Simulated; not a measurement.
Set up this calculation, as the native input.

```
Task                : density of states
Functional          : PBE
Potentials or basis : built-in PAW
Cutoff              : 420 eV (not typed: the program's choice for these potentials)
k mesh              : 6 × 6 × 6
Occupations         : fermi-dirac, width 0.05 eV
Spin                : spin-orbit coupling, no magnetisation
```

Crystal: GaSb.

```
Sb Ga
1.0
    -0.03922    3.06544    3.10846
     3.00001   -0.00924    3.07847
     3.00335    3.03880   -0.01258
Sb Ga
1 1
Direct
  0.75000 0.75000 0.75000
  0.00000 0.00000 0.00000
```

The cell isn't the ideal one: cell strained at random at fixed volume.

One way to write it, as run:

input.yaml

```yaml
crystal:
  lattice:
    - [-0.039219, 3.065436, 3.108455]
    - [3.000008, -0.009237, 3.078473]
    - [3.003355, 3.0388, -0.012583]
  atoms:
    - { symbol: Sb, position: [0.75, 0.75, 0.75] }
    - { symbol: Ga, position: [0.0, 0.0, 0.0] }
hamiltonian:
  xc: pbe
  pseudopotentials: { kind: paw_fr }
magnetization:
  noncollinear: true
  spin_orbit: true
kpoints:
  mp_grid: { grid: [6, 6, 6] }
scf:
  occupations: { method: fermi_dirac, width: 0.05 }
  n_extra_bands: 6
output:
  forces: true
  stress: true
  eigenvalues: true
  dos: { projected: false, de: 0.05, nscf_kmesh: { grid: [9, 9, 9] } }
```

Potentials or basis: built-in PAW.

Run with:

```console
$ dft run input.yaml --threads 1 --pin off --max-ram 2560MiB --backend cpu --events-out ev --progress --plain --runs-dir out
```

It gave:

| Property | Result |
| --- | --- |
| Pressure | 2.5 GPa |
| Largest force | 0.140 eV/Å |
| Band gap on the k mesh | 0.09 eV, direct |

Wall time 2.6 min on 1 thread of Arm Neoverse V1, with other jobs on the host, peak memory 0.85 GiB.
